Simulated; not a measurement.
All numbers below come from DFT PBE, scalar-relativistic, plane waves, PAW. Settings: cutoff 420 eV, Γ-centred meshes spaced at most about 0.3 Å⁻¹, and about 0.25 Å⁻¹ or finer for metals (2π included), Gaussian smearing. No spin polarisation.

Each guess is relaxed in cell and atoms at zero pressure, on a coarse mesh first where it starts far from rest and then on a converged one. The steps can't lower the symmetry of the start, but it can rise. Energies are static (0 K, no zero-point motion).

Two unrelaxed guesses for Lu₂Se₃:

A.

```cif
data_structure
_symmetry_space_group_name_H-M 'Pm-3m'
_symmetry_Int_Tables_number 221
_cell_length_a 5.2737
_cell_length_b 5.2737
_cell_length_c 5.2737
_cell_angle_alpha 90.000
_cell_angle_beta 90.000
_cell_angle_gamma 90.000
_cell_volume 146.67
loop_
_atom_site_label
_atom_site_type_symbol
_atom_site_symmetry_multiplicity
_atom_site_Wyckoff_symbol
_atom_site_fract_x
_atom_site_fract_y
_atom_site_fract_z
_atom_site_occupancy
Lu1 Lu 1 a 0.00000 0.00000 0.00000 1
Lu2 Lu 1 b 0.50000 0.50000 0.50000 1
Se1 Se 3 c 0.00000 0.50000 0.50000 1
```

B.

```cif
data_structure
_symmetry_space_group_name_H-M 'P6/mmm'
_symmetry_Int_Tables_number 191
_cell_length_a 4.9351
_cell_length_b 4.9351
_cell_length_c 7.5861
_cell_angle_alpha 90.000
_cell_angle_beta 90.000
_cell_angle_gamma 120.000
_cell_volume 160.01
loop_
_atom_site_label
_atom_site_type_symbol
_atom_site_symmetry_multiplicity
_atom_site_Wyckoff_symbol
_atom_site_fract_x
_atom_site_fract_y
_atom_site_fract_z
_atom_site_occupancy
Lu1 Lu 2 c 0.33333 0.66667 0.00000 1
Se1 Se 3 g 0.50000 0.00000 0.50000 1
```

**Question.** Which guess leads to the lower structure, and by how much?

**Answer.** B ends lower, by 0.73 eV/atom. A: Pm-3m at 29.3 Å³/atom → Pm-3m at 28.9 Å³/atom; B: P6/mmm at 32.0 Å³/atom → P6/mmm at 34.4 Å³/atom. Counting Se atoms around Lu (those within 1.25 times the shortest such distance or 1.15 times the sum of covalent radii; the shortest distance is added where it is long for a bond; a slash parts the counts of unlike sites), the end of A has Lu 6/12 from 3.7 Å and the end of B has Lu 6. End of A. Conventional cell: a = 5.246 Å. Around Lu on its first site lie 12 Se at 3.71 Å; around Lu on its second site lie 6 Se at 2.62 Å; Se has 2 Lu at 2.62 Å, 4 Lu at 3.71 Å and 8 Se at 3.71 Å. End of B. Conventional cell: a = 7.367 Å, c = 3.662 Å. Around Lu lie 6 Se at 2.81 Å; Se is surrounded by 4 Lu at 2.81 Å and 6 Se at 3.66–3.68 Å.

Ends held by symmetry can be saddle points. Neither end is the lowest form computed: that has space group Fddd (No. 70), is reached from a Materials Project cell and lies 201 meV/atom below the better end. Some candidate types were left out of the draw beforehand, so a known form may be missing.
